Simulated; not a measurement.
**Cu: relaxing cell and atoms and phonons, part 1 of 2**

The task, for Cu: 2 runs in a chain (relaxing cell and atoms and phonons).

Method: DFT LDA, scalar-relativistic, plane waves, PAW.

**Measured values to compare with.**

From “Multiple origins of extra electron diffractions in fcc metals”, 2023, arxiv:2311.10326, for a bulk crystal of Cu at 300 K: lattice constant a 3.615 Å.

The runs below are set against these values where they give the same quantity.

### 1 The structure to begin with

The structure is cubic, space group Fm-3m (No. 225). Conventional cell: a = 3.610 Å, b = 3.610 Å, c = 3.610 Å, α = 90.00°, β = 90.00°, γ = 90.00°. Around Cu (site symmetry m-3m) lie 12 Cu at 2.55 Å.

As a file:

```
CELL_PARAMETERS angstrom
0.00000 1.80500 1.80500
1.80500 0.00000 1.80500
1.80500 1.80500 0.00000
ATOMIC_POSITIONS crystal
Cu 0.00000 0.00000 0.00000
```

### 2 Relaxing cell and atoms: Cu, no spin

input.yaml

```yaml
crystal:
  lattice:
    - [0.0, 1.805, 1.805]
    - [1.805, 0.0, 1.805]
    - [1.805, 1.805, 0.0]
  atoms:
    - { symbol: Cu, position: [0.0, 0.0, 0.0] }
scf:
  occupations: { method: gaussian, width: 0.1 }
output:
  forces: true
  stress: true
  eigenvalues: true
  write_density: true
  write_potential: true
  elf: true
  volumetric_format: npy
hamiltonian:
  xc: lda
relax:
  f_tol: 0.003
  max_steps: 60
  cell: { stress_tol: 0.02 }
kpoints:
  mp_grid: { grid: [24, 24, 24] }
```

Launch:

```bash
> dft run input.yaml --threads 8 --pin off --max-ram 16384MiB --backend cpu --events-out ev --progress --plain --runs-dir out
```

The program printed:

```text
Warning: RAYON_NUM_THREADS=8 ignored (pool sized by the plan → 8); use --threads N
Engine: dft, x86_64-unknown-linux-gnu
Pseudopotentials: kind: paw
Pseudopotential: Cu, paw, valence charge 19, recommended cutoff 420 eV (normal), Cu.paw
Functional definition: SPW92
  exchange = slater_x
  correlation = pw_c
Crystal: 1 atoms, lattice volume = 11.761 Å³
Basis set: ecut = 420 eV, 259 PW (Γ)
Bands: 14, of which v1, the nominal top of the filled ones, is band 10 counted from 1 (9 counted from 0)
Symmetry: 48 space group operations
Space group: Fm-3m (ITA 225), of the structure as read, at distance tolerance 2.3e-5 Å
k-points: 413 of 13824
Non-local potential: Cu, projectors of the file, l = 0: 3, l = 1: 2, l = 2: 3, l = 3: 1
PAW form: soft (Blöchl's): semilocal exchange-correlation on the pseudo side does not see the compensation charge
PAW frozen core: Cu, regenerated for the run's functional, and the local potential with it (the file was generated under x = pbe(κ = 0.804, μ = 0.2195149727645171), c = pbe(β = 0.06672455060314922))
PAW one-centre angular grid: Cu, 590 points (default); XC on 64 Gauss nodes
Initial density: superposition of atomic densities (neutral atoms: chi_scale 0, normalization atom), corrected by the library's trained network
Initial wavefunctions: pseudopotential atomic-orbital guess
Functional: x = slater, c = lda
SCF iter   1: F=—  HF=-6555.694637 eV  |F-HF|=—  |Δ(HF+E_count)|=         —  Δρ=2.31e-2  dr2=2.80e-2  ethr=1.77e-3  ⟨swp⟩=5.3  Hψ=28846  notcnv=0
preconditioner: auto → none  [metal: Δε(μ)=0.036 eV  Ē_g=16.988 eV  σ=0.100 eV  W_gap=0.20  n_scr=0 (ndim 8)  ℏωp=35.9 eV  f_vac=0.000  D(μ)=0.26/eV (n_scr^D=0)]
SCF iter   2: F=—  HF=-6555.687463 eV  |F-HF|=—  |Δ(HF+E_count)|=   7.17e-3  Δρ=1.77e-3  dr2=2.96e-4  ethr=1.48e-4  ⟨swp⟩=2.7  Hψ=12489  notcnv=0  defer=154
SCF iter   3: F=—  HF=-6555.687420 eV  |F-HF|=—  |Δ(HF+E_count)|=   4.32e-5  Δρ=1.38e-3  dr2=5.98e-5  ethr=1.56e-6  ⟨swp⟩=2.2  Hψ=8980  notcnv=0  defer=154
SCF iter   4: F=—  HF=-6555.687454 eV  |F-HF|=—  |Δ(HF+E_count)|=   3.36e-5  Δρ=3.30e-5  dr2=7.90e-8  ethr=3.15e-7  ⟨swp⟩=1.0  Hψ=5692  notcnv=0  defer=154
iter 5 did not close the SCF: its close was put off for the readings that it lacked (scf_convergence_deferred on its scf_iter line)
SCF iter   5: F=-6555.687454 eV  HF=-6555.687454 eV  |F-HF|=2.31e-10  |Δ(HF+E_count)|=   1.21e-7  Δρ=4.87e-6  dr2=1.01e-9  ethr=4.16e-10  ⟨swp⟩=2.0  Hψ=9472  notcnv=0  defer=154
SCF iter   6: F=-6555.687454 eV  HF=-6555.687454 eV  |F-HF|=5.46e-12  |Δ(HF+E_count)|=  2.82e-11  Δρ=7.51e-7  dr2=3.38e-11  ethr=5.33e-12  ⟨swp⟩=5.3  Hψ=29167  notcnv=0
SCF 1 converged in 6 iterations: F = -6555.687454 eV  dr2 = 3.38e-11
relax step   1: F+E_penalty+E_count = -6555.68745368 eV  Δ(F+E_penalty+E_count) = +0.000e0 eV  max|allowed force component| = 0.000e0 eV/Å  Δτ_max = 0.0000 Å  P = -11.991 GPa  Ω = 11.761 Å³  (6 SCF iters, dr2 threshold 1.00e-7 eV, accepted)
Crystal: 1 atoms, lattice volume = 11.292 Å³
Basis set: ecut = 420 eV, 229 PW (Γ)
Initial density: handed on by an earlier stage of this run
Initial wavefunctions: those handed on with the density
iter 1 solved again at ethr=9.96e-5 eV; its pass at ethr=3.10e-3 eV (dr2=1.89e-2 eV) is discarded
SCF iter   1: F=—  HF=-6555.719121 eV  |F-HF|=—  |Δ(HF+E_count)|=         —  Δρ=1.63e-2  dr2=1.90e-2  ethr=9.96e-5  ⟨swp⟩=1.0  Hψ=37874  notcnv=0
preconditioner: auto → none  [metal: Δε(μ)=0.021 eV  Ē_g=17.486 eV  σ=0.100 eV  W_gap=0.12  n_scr=0 (ndim 8)  ℏωp=36.6 eV  f_vac=0.000  D(μ)=0.28/eV (n_scr^D=0)]
SCF iter   2: F=—  HF=-6555.715043 eV  |F-HF|=—  |Δ(HF+E_count)|=   4.08e-3  Δρ=1.23e-3  dr2=8.81e-5  ethr=9.96e-5  ⟨swp⟩=2.7  Hψ=9407  notcnv=0
SCF iter   3: F=—  HF=-6555.714855 eV  |F-HF|=—  |Δ(HF+E_count)|=   1.88e-4  Δρ=8.27e-4  dr2=6.30e-5  ethr=4.64e-7  ⟨swp⟩=2.0  Hψ=10009  notcnv=0
SCF iter   4: F=—  HF=-6555.714835 eV  |F-HF|=—  |Δ(HF+E_count)|=   1.95e-5  Δρ=1.14e-4  dr2=3.00e-7  ethr=3.32e-7  ⟨swp⟩=2.0  Hψ=7722  notcnv=0
iter 5 did not close the SCF: its close was put off for the readings that it lacked (scf_convergence_deferred on its scf_iter line)
SCF iter   5: F=-6555.714837 eV  HF=-6555.714837 eV  |F-HF|=7.49e-10  |Δ(HF+E_count)|=   1.34e-6  Δρ=5.03e-6  dr2=8.61e-10  ethr=1.58e-9  ⟨swp⟩=2.0  Hψ=9750  notcnv=0
SCF iter   6: F=-6555.714837 eV  HF=-6555.714837 eV  |F-HF|=0.00e0  |Δ(HF+E_count)|=  8.75e-10  Δρ=3.77e-7  dr2=9.08e-12  ethr=4.53e-12  ⟨swp⟩=4.1  Hψ=27455  notcnv=0
SCF 2 converged in 6 iterations: F = -6555.714837 eV  dr2 = 9.08e-12
relax step   2: F+E_penalty+E_count = -6555.71483680 eV  Δ(F+E_penalty+E_count) = -2.738e-2 eV  max|allowed force component| = 0.000e0 eV/Å  Δτ_max = 0.0000 Å  P = -6.245 GPa  Ω = 11.292 Å³  energy of the carried Pulay correction = +2.959e-4 eV  (6 SCF iters, dr2 threshold 1.00e-7 eV, accepted)
Crystal: 1 atoms, lattice volume = 10.822 Å³
Basis set: ecut = 420 eV, 181 PW (Γ)
iter 1 solved again at ethr=1.02e-4 eV; its pass at ethr=3.10e-3 eV (dr2=1.94e-2 eV) is discarded
SCF iter   1: F=—  HF=-6555.727508 eV  |F-HF|=—  |Δ(HF+E_count)|=         —  Δρ=1.69e-2  dr2=1.95e-2  ethr=1.02e-4  ⟨swp⟩=1.0  Hψ=37982  notcnv=0
preconditioner: auto → none  [metal: Δε(μ)=0.020 eV  Ē_g=18.017 eV  σ=0.100 eV  W_gap=0.11  n_scr=0 (ndim 8)  ℏωp=37.4 eV  f_vac=0.000  D(μ)=0.30/eV (n_scr^D=0)]
SCF iter   2: F=—  HF=-6555.723233 eV  |F-HF|=—  |Δ(HF+E_count)|=   4.28e-3  Δρ=1.33e-3  dr2=8.26e-5  ethr=1.02e-4  ⟨swp⟩=2.6  Hψ=9412  notcnv=0
SCF iter   3: F=—  HF=-6555.723032 eV  |F-HF|=—  |Δ(HF+E_count)|=   2.01e-4  Δρ=8.57e-4  dr2=6.43e-5  ethr=4.35e-7  ⟨swp⟩=2.0  Hψ=10235  notcnv=0
SCF iter   4: F=—  HF=-6555.723014 eV  |F-HF|=—  |Δ(HF+E_count)|=   1.81e-5  Δρ=1.38e-4  dr2=4.23e-7  ethr=3.39e-7  ⟨swp⟩=2.0  Hψ=7838  notcnv=0
iter 5 did not close the SCF: its close was put off for the readings that it lacked (scf_convergence_deferred on its scf_iter line)
SCF iter   5: F=-6555.723016 eV  HF=-6555.723016 eV  |F-HF|=1.74e-9  |Δ(HF+E_count)|=   2.06e-6  Δρ=7.02e-6  dr2=1.47e-9  ethr=2.23e-9  ⟨swp⟩=2.0  Hψ=9732  notcnv=0
SCF iter   6: F=-6555.723016 eV  HF=-6555.723016 eV  |F-HF|=9.09e-13  |Δ(HF+E_count)|=   2.03e-9  Δρ=4.26e-7  dr2=1.17e-11  ethr=7.76e-12  ⟨swp⟩=4.1  Hψ=27690  notcnv=0
SCF 3 converged in 6 iterations: F = -6555.723016 eV  dr2 = 1.17e-11
relax step   3: F+E_penalty+E_count = -6555.72301617 eV  Δ(F+E_penalty+E_count) = -8.179e-3 eV  max|allowed force component| = 0.000e0 eV/Å  Δτ_max = 0.0000 Å  P = +1.191 GPa  Ω = 10.822 Å³  energy of the carried Pulay correction = +6.040e-4 eV  (6 SCF iters, dr2 threshold 1.00e-7 eV, accepted)
Crystal: 1 atoms, lattice volume = 10.895 Å³
iter 1 solved again at ethr=2.66e-6 eV; its pass at ethr=3.10e-3 eV (dr2=5.06e-4 eV) is discarded
SCF iter   1: F=—  HF=-6555.723330 eV  |F-HF|=—  |Δ(HF+E_count)|=         —  Δρ=2.67e-3  dr2=4.93e-4  ethr=2.66e-6  ⟨swp⟩=1.5  Hψ=33324  notcnv=0
preconditioner: auto → none  [metal: Δε(μ)=0.050 eV  Ē_g=18.040 eV  σ=0.100 eV  W_gap=0.27  n_scr=0 (ndim 8)  ℏωp=37.3 eV  f_vac=0.000  D(μ)=0.26/eV (n_scr^D=0)]
SCF iter   2: F=—  HF=-6555.723222 eV  |F-HF|=—  |Δ(HF+E_count)|=   1.08e-4  Δρ=2.25e-4  dr2=2.04e-6  ethr=2.59e-6  ⟨swp⟩=2.3  Hψ=8000  notcnv=0
SCF iter   3: F=—  HF=-6555.723216 eV  |F-HF|=—  |Δ(HF+E_count)|=   5.78e-6  Δρ=1.35e-4  dr2=1.63e-6  ethr=1.07e-8  ⟨swp⟩=2.0  Hψ=9740  notcnv=0
iter 4 did not close the SCF: its close was put off for the readings that it lacked (scf_convergence_deferred on its scf_iter line)
SCF iter   4: F=-6555.723216 eV  HF=-6555.723216 eV  |F-HF|=4.83e-8  |Δ(HF+E_count)|=   4.14e-7  Δρ=2.50e-5  dr2=1.39e-8  ethr=8.57e-9  ⟨swp⟩=2.0  Hψ=7888  notcnv=0
iter 5 did not close the SCF: its close was put off for the readings that it lacked (scf_convergence_deferred on its scf_iter line)
SCF iter   5: F=-6555.723216 eV  HF=-6555.723216 eV  |F-HF|=1.51e-10  |Δ(HF+E_count)|=   6.58e-8  Δρ=1.06e-6  dr2=1.01e-10  ethr=7.31e-11  ⟨swp⟩=2.0  Hψ=9735  notcnv=0
SCF iter   6: F=-6555.723216 eV  HF=-6555.723216 eV  |F-HF|=9.09e-13  |Δ(HF+E_count)|=  6.73e-11  Δρ=9.44e-8  dr2=6.27e-13  ethr=1.00e-12  ⟨swp⟩=3.6  Hψ=25548  notcnv=0
SCF 4 converged in 6 iterations: F = -6555.723216 eV  dr2 = 6.27e-13
relax step   4: F+E_penalty+E_count = -6555.72321582 eV  Δ(F+E_penalty+E_count) = -1.997e-4 eV  max|allowed force component| = 0.000e0 eV/Å  Δτ_max = 0.0000 Å  P = -0.087 GPa  Ω = 10.895 Å³  energy of the carried Pulay correction = +5.555e-4 eV  (6 SCF iters, accepted)
Crystal: 1 atoms, lattice volume = 10.890 Å³
iter 1 solved again at ethr=1.23e-8 eV; its pass at ethr=3.10e-3 eV (dr2=2.34e-6 eV) is discarded
SCF iter   1: F=—  HF=-6555.723221 eV  |F-HF|=—  |Δ(HF+E_count)|=         —  Δρ=1.82e-4  dr2=2.28e-6  ethr=1.23e-8  ⟨swp⟩=1.5  Hψ=33180  notcnv=0
preconditioner: auto → none  [metal: Δε(μ)=0.042 eV  Ē_g=18.029 eV  σ=0.100 eV  W_gap=0.23  n_scr=0 (ndim 8)  ℏωp=37.3 eV  f_vac=0.000  D(μ)=0.27/eV (n_scr^D=0)]
SCF iter   2: F=—  HF=-6555.723221 eV  |F-HF|=—  |Δ(HF+E_count)|=   5.03e-7  Δρ=1.51e-5  dr2=9.54e-9  ethr=1.20e-8  ⟨swp⟩=2.3  Hψ=8005  notcnv=0
iter 3 did not close the SCF: its close was put off for the readings that it lacked (scf_convergence_deferred on its scf_iter line)
SCF iter   3: F=-6555.723220 eV  HF=-6555.723220 eV  |F-HF|=5.53e-9  |Δ(HF+E_count)|=   2.30e-8  Δρ=9.15e-6  dr2=7.44e-9  ethr=5.02e-11  ⟨swp⟩=2.0  Hψ=9739  notcnv=0
iter 4 did not close the SCF: its close was put off for the readings that it lacked (scf_convergence_deferred on its scf_iter line)
SCF iter   4: F=-6555.723220 eV  HF=-6555.723220 eV  |F-HF|=2.15e-10  |Δ(HF+E_count)|=   1.90e-9  Δρ=1.67e-6  dr2=6.22e-11  ethr=3.92e-11  ⟨swp⟩=2.0  Hψ=7881  notcnv=0
iter 5 did not close the SCF: its close was put off for the readings that it lacked (scf_convergence_deferred on its scf_iter line)
SCF iter   5: F=-6555.723220 eV  HF=-6555.723220 eV  |F-HF|=0.00e0  |Δ(HF+E_count)|=  2.95e-10  Δρ=6.60e-8  dr2=3.66e-13  ethr=1.00e-12  ⟨swp⟩=2.0  Hψ=8222  notcnv=0
SCF iter   6: F=-6555.723220 eV  HF=-6555.723220 eV  |F-HF|=3.64e-12  |Δ(HF+E_count)|=  1.82e-12  Δρ=9.03e-9  dr2=3.49e-15  ethr=1.00e-12  ⟨swp⟩=3.1  Hψ=20868  notcnv=0
SCF 5 converged in 6 iterations: F = -6555.723220 eV  dr2 = 3.49e-15
relax step   5: F+E_penalty+E_count = -6555.72322049 eV  Δ(F+E_penalty+E_count) = -4.670e-6 eV  max|allowed force component| = 0.000e0 eV/Å  Δτ_max = 0.0000 Å  P = -0.001 GPa  Ω = 10.890 Å³  energy of the carried Pulay correction = +5.588e-4 eV  (6 SCF iters, accepted)
Initial wavefunctions: pseudopotential atomic-orbital guess (no wavefunctions were taken with the density)
iter 1 solved again at ethr=4.29e-9 eV; its pass at ethr=3.10e-3 eV (dr2=8.15e-7 eV) is discarded
SCF iter   1: F=—  HF=-6555.722628 eV  |F-HF|=—  |Δ(HF+E_count)|=         —  Δρ=2.01e-4  dr2=5.07e-7  ethr=4.29e-9  ⟨swp⟩=3.1  Hψ=46733  notcnv=0
preconditioner: auto → none  [metal: Δε(μ)=0.043 eV  Ē_g=18.031 eV  σ=0.100 eV  W_gap=0.24  n_scr=0 (ndim 8)  ℏωp=37.3 eV  f_vac=0.000  D(μ)=0.27/eV (n_scr^D=0)]
SCF iter   2: F=—  HF=-6555.722628 eV  |F-HF|=—  |Δ(HF+E_count)|=   2.58e-8  Δρ=9.08e-5  dr2=1.75e-7  ethr=2.67e-9  ⟨swp⟩=2.6  Hψ=8850  notcnv=0
SCF iter   3: F=—  HF=-6555.722628 eV  |F-HF|=—  |Δ(HF+E_count)|=   2.11e-8  Δρ=3.10e-5  dr2=1.42e-8  ethr=9.20e-10  ⟨swp⟩=1.0  Hψ=5800  notcnv=0
SCF iter   4: F=—  HF=-6555.722628 eV  |F-HF|=—  |Δ(HF+E_count)|=  1.12e-10  Δρ=2.05e-6  dr2=6.40e-11  ethr=7.46e-11  ⟨swp⟩=2.9  Hψ=9346  notcnv=0
iter 5 did not close the SCF: its close was put off for the readings that it lacked (scf_convergence_deferred on its scf_iter line)
SCF iter   5: F=-6555.722628 eV  HF=-6555.722628 eV  |F-HF|=1.82e-12  |Δ(HF+E_count)|=  3.91e-11  Δρ=7.08e-8  dr2=3.44e-13  ethr=1.00e-12  ⟨swp⟩=1.0  Hψ=5797  notcnv=0
SCF iter   6: F=-6555.722628 eV  HF=-6555.722628 eV  |F-HF|=9.09e-13  |Δ(HF+E_count)|=  1.82e-12  Δρ=4.17e-9  dr2=6.18e-16  ethr=1.00e-12  ⟨swp⟩=3.1  Hψ=20713  notcnv=0
SCF 6 converged in 6 iterations: F = -6555.722628 eV  dr2 = 6.18e-16
relax step   6: F+E_penalty+E_count = -6555.72262761 eV  Δ(F+E_penalty+E_count) = +5.929e-4 eV  max|allowed force component| = 0.000e0 eV/Å  Δτ_max = 0.0000 Å  P = +0.016 GPa  Ω = 10.890 Å³  stress off target by 1.60e-2 GPa  SCF on the basis re-selected at this cell (its energy is not comparable with the rows above)  (6 SCF iters)
basis re-selected at this cell: Δ(F+E_penalty+E_count) = +5.929e-4 eV, ΔP = +0.017 GPa vs the last step (what re-selecting the basis moved, of the pressure what is left beyond the Pulay correction that the steps carried, after the strain that the cell walked since its last selection, with what the two solves' SCF thresholds leave and, on support functions, any second-order correction that the steps lacked; it is no measure of the basis error at this ecutwfc). This SCF's stress stands 1.60e-2 GPa from its target on what of the cell is left free (relax.cell.stress_tol is 2.00e-2 GPa) and its largest allowed force component is 0.00e0 eV/Å (relax.f_tol is 3.00e-3 eV/Å): within both
SCF converged after 6 iterations
Free energy (F): -6555.722628 eV
Harris-Foulkes:  -6555.722628 eV  (|F-HF|=9.09e-13)
Internal energy: -6555.721280 eV  (E = F + TS)
E sigma→0 (E₀):  -6555.721954 eV
Entropy (-TS):   -0.001348 eV (-1.348 meV/atom)
Fermi energy:    18.174568 eV
--- Per-component energies (eV) ---
  E_band       = -333.818849
  E_kinetic    = 301.596599
  E_local      = -3902.290286  (includes V_loc(G=0)·N_el)
  E_nonlocal   = 393.377296
  E_hartree    = 1720.211082
  E_xc         = -89.916209
  E_vxc        = -116.628407  (∫ρ·V_xc dr)
  E_paw        = -1592.325205  (= ΣΔE_a)
  E_vpaw       = -450.296489  (= ΣTr[D̂ρ^β])
  E_aug_tail   = 0.000271  (compensation charges beyond the density's cutoff)
  E_ewald      = -3386.824488
  E_core_change = 0.449660  (= ΣΔE_core)
  E_smearing   = -0.001348  (= −TS)
  E_closure    = -0.000000  (closes the sum)
  Σ components = -6555.722628   (vs F -6555.722628, Δ=0.00e0)
--- Forces (eV/Å), atoms counted from 1 ---
  atom   1  Cu    -0.00000000     0.00000000     0.00000000
  max |Σ_I F_I| component: 8.22e-33 eV/Å
--- Stress (GPa, compression-positive) ---
        0.016012      -0.000000      -0.000000
       -0.000000       0.016012      -0.000000
       -0.000000      -0.000000       0.016012
  P = ⅓ Tr σ = 0.0160 GPa (0.160 kbar)
--- Band table (eV; the first three rows and the last of 413) ---
  k-point 0: bands = ["-93.8015", "-51.5325", "-51.5325", "-51.5325", "8.0878", "14.8432", "14.8432", "14.8432", "15.8061", "15.8061", "41.5110", "44.4455", "44.4455", "44.4455"]
  k-point 1: bands = ["-93.8012", "-51.5352", "-51.5329", "-51.5329", "8.1552", "14.8274", "14.8573", "14.8573", "15.8003", "15.8003", "41.2212", "43.4055", "44.2237", "44.2237"]
  k-point 2: bands = ["-93.8001", "-51.5428", "-51.5341", "-51.5341", "8.3559", "14.7823", "14.8965", "14.8965", "15.7857", "15.7857", "39.8812", "42.5259", "43.7495", "43.7495"]
  k-point 412: bands = ["-93.7736", "-51.6333", "-51.6333", "-51.5910", "13.5669", "14.2540", "14.2540", "15.7526", "16.6215", "24.6329", "24.6329", "26.9153", "27.5448", "47.5275"]
--- Relaxed structure (5 steps of the walk, 5 accepted, 1 SCFs on fresh bases) ---
  F+E_penalty+E_count = -6555.72262761 eV   max|allowed force component| = 0.000e0 eV/Å   (the final SCF, on the basis selected at the relaxed cell)
  cell:  # Å, volume = 10.8900 Å³
    - [5.111295070498388e-34, 1.7592703954789044, 1.7592703954789044]
    - [1.7592703954789046, 1.5923037602798684e-35, 1.7592703954789044]
    - [1.7592703954789046, 1.7592703954789044, -5.429755822554364e-34]
  atoms:
    - { symbol: Cu, position: [0.0, 0.0, 0.0] }
```

It took 3.4 s on 8 threads of Intel Xeon Platinum 8488C (Sapphire Rapids), shared host; peak memory 0.46 GiB.

Step by step:

| step | E - E(step 1) (eV/cell) | largest force component (eV/Å) | pressure (GPa) | volume (Å³) |
| --- | --- | --- | --- | --- |
| 1 | 0.0000 | 0.0000 | -11.99 | 11.76 |
| 2 | -0.0274 | 0.0000 | -6.24 | 11.29 |
| 3 | -0.0356 | 0.0000 | 1.19 | 10.82 |
| 4 | -0.0358 | 0.0000 | -0.09 | 10.89 |
| 5 | -0.0358 | 0.0000 | 0.00 | 10.89 |
| 6 | -0.0352 | 0.0000 | 0.02 | 10.89 |

Step 1 is the start. Step 6 repeats the geometry before it on a plane-wave basis chosen anew for that cell, so its energy need not be comparable with the rows above.

Lengths and angles in the start's conventional setting:

|  | before | after | change |
| --- | --- | --- | --- |
| a (Å) | 3.610 | 3.519 | -2.5 % |
| b (Å) | 3.610 | 3.519 | -2.5 % |
| c (Å) | 3.610 | 3.519 | -2.5 % |
| volume (Å³/atom) | 11.76 | 10.89 | -7.4 % |
| shortest distance (Å) | 2.553 | 2.488 | -2.5 % |
| space group (0.01 Å) | Fm-3m | Fm-3m | same |

The run keeps the 48 symmetry operations of the start, so it could not have lowered the symmetry.

Axes a, b and c in the maps are those of this run's conventional cell (a, b, c = 3.519, 3.519, 3.519 Å).

Density in a lattice plane of the grid's cell (edges 3.52 and 3.52 Å, at 0.000 of the third edge), which holds Cu.

Ten even steps from ' ' (0.17 e/Å³) to '@' (69.94 e/Å³):
```
##++--..                                  ..--++
--::..                                      ..::
..                                              
                                                
                                                
                                                
                        ..                      
                    ..::--::..                  
                  ..--++##++--..                
                  ::==##@@##==::                
                  ..--++##++--..                
                    ..::--::..                  
                        ..                      
                                                
                                                
                                                
..                                              
--::..                                      ..::
##++--..                                  ..--++
@@##==::                                  ::==##
```
Columns run along the first of these edges and rows up along the second, over one cell in 24 and 20 even steps from the bottom left corner. Atoms in the plane (fractional): Cu at (0.00, 0.00), Cu at (0.50, 0.50).

ELF in the same plane.

Ten even steps from '0' (0.17) to '9' (0.93):
```
985310000000000000001358
543100000000000000000134
211000000000000000000011
000000000000000000000000
000000000000000000000000
000000000000000000000000
000000000011211000000000
000000000134543100000000
000000001358985310000000
000000001369996310000000
000000001358985310000000
000000000134543100000000
000000000011211000000000
000000000000000000000000
000000000000000000000000
000000000000000000000000
211000000000000000000011
543100000000000000000134
985310000000000000001358
996310000000000000001369
```
Columns run along the first of these edges and rows up along the second, over one cell in 24 and 20 even steps from the bottom left corner. Atoms in the plane (fractional): Cu at (0.00, 0.00), Cu at (0.50, 0.50).

Both are smooth fields of the valence electrons: close to the nuclei they are not physical.

### 3 Phonons

It takes the final geometry of step 2.

input.yaml

```yaml
crystal:
  lattice:
    - [0.0, 1.7592703955, 1.7592703955]
    - [1.7592703955, 0.0, 1.7592703955]
    - [1.7592703955, 1.7592703955, 0.0]
  atoms:
    - { symbol: Cu, position: [0.0, 0.0, 0.0] }
scf:
  occupations: { method: gaussian, width: 0.1 }
output: {}
hamiltonian:
  xc: lda
phonons:
  thermal_expansion: {}
  temperatures: { t_max: 1250.0, t_step: 50.0 }
  method: dfpt
  qmesh: [4, 4, 4]
kpoints:
  mp_grid: { grid: [24, 24, 24] }
```

Launch:

```bash
> dft run input.yaml --threads 8 --pin off --max-ram 16384MiB --backend cpu --events-out ev --progress --plain --runs-dir out
```

The program printed, shortened:

```text
Warning: RAYON_NUM_THREADS=8 ignored (pool sized by the plan → 8); use --threads N
[...]
Pseudopotentials: kind: paw
Pseudopotential: Cu, paw, valence charge 19, recommended cutoff 420 eV (normal), Cu.paw
Functional definition: SPW92
[...]
Crystal: 1 atoms, lattice volume = 10.890 Å³
Basis set: ecut = 487.2 eV, 283 PW (Γ), exchange–correlation on 36×36×36 points (8 copies of the dense FFT grid, shifted against one another)
Bands: 14, of which v1, the nominal top of the filled ones, is band 10 counted from 1 (9 counted from 0)
Symmetry: 48 space group operations
Space group: Fm-3m (ITA 225), of the structure as read, at distance tolerance 2.2e-5 Å
k-points: 413 of 13824
[...]
SCF iter   1: F=—  HF=-6555.730959 eV  |F-HF|=—  |Δ(HF+E_count)|=         —  Δρ=2.27e-2  dr2=2.40e-2  ethr=1.77e-3  ⟨swp⟩=5.3  Hψ=29411  notcnv=0
[...]
  1150.00    2.53547    2.53547    2.53547    11.5255 |   19.80   19.80   19.80   59.41 |   51.65 |    29.498    25.669 |   135.93   156.20
  1250.00    2.54061    2.54061    2.54061    11.5958 |   20.73   20.73   20.73   62.18 |   52.91 |    30.164    25.760 |   130.48   152.78
  the static fit leaves 0.004 meV an atom of the energies and, of the stresses, 0.000 GPa of each cell's largest along a strain (root mean squares over the cells), whose Pulay part it has at -0.051 GPa
  vibrations' free energy: its fit leaves 0.0000 meV an atom at the most
  the electrons' free energy at temperature is in it; its fit leaves 0.0000 meV an atom at the most
  free energies summed between the sampled wave vectors
  estimated error of the fitted expansion in any direction: up to 0.021e-6/K, at 1000 K (an estimate, not a bound: it was exceeded on models of known expansion)
  by sums over the sampled wave vectors an expansion of the volume parts by up to 1.87e-6/K
  by a static energy of one degree less an expansion of the volume parts by up to 0.20e-6/K
  the FFT grids of the static calculations differ: 18 × 18 × 18, 20 × 20 × 20
```

Wall time 17 min (8 threads of Intel Xeon Platinum 8488C (Sapphire Rapids), shared host); peak memory 6.5 GiB.

(Continued in part 2 of 2.)
